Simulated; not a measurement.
The system is FeSb.

```
CELL_PARAMETERS angstrom
4.06000 0.00000 0.00000
-2.03000 3.51606 0.00000
0.00000 0.00000 5.13000
ATOMIC_POSITIONS crystal
Sb 0.66667 0.33333 0.75000
Sb 0.33333 0.66667 0.25000
Fe 0.00000 0.00000 0.50000
Fe 0.00000 0.00000 0.00000
```

Base run:

| Quantity | Value |
| --- | --- |
| Program | unnamed code |
| Functional | PBE |
| Potentials or basis | built-in PAW |
| Cutoff | 420 eV (not typed: the program's choice for these potentials) |
| k mesh | 6 × 6 × 5 |
| Occupations | fermi-dirac, width 0.05 eV |
| Spin | collinear spin, ferromagnetic start |
| Starting moments | [0.0, 0.0, 4.5, 4.5] μB |
| Fixed moment | 9 μB |

Its results: pressure 25.8 GPa; site moments Sb +0.36; Fe +3.49 μB.

Problem. The run is repeated on the same cell with these changes: fixed moment from 9 μB to 1.5 μB; moments at the start from [0.0, 0.0, 4.5, 4.5] to [0.0, 0.0, 0.75, 0.75]. What comes out?

Solution. Pressure -6.7 GPa; site moments Sb -0.06; Fe +0.90 μB.

Caveats: the total moment is fixed, so each spin has its own Fermi level; only a ferromagnetic start was run, and an antiferromagnetic order may lie lower in energy; the thresholds are loose for stress.

Run times: of two timed runs behind this (PBE single point; inputs of 4 atoms), the shorter took 6.6 s of wall time and the longer 8.5 s, on 2 threads of Arm Neoverse V1. Launch command: `dft run input.yaml --threads 2 --pin off --max-ram 5632MiB --backend cpu --events-out ev --progress --plain --runs-dir out`. The hosts were shared, so the times are rough. The program was a development build.
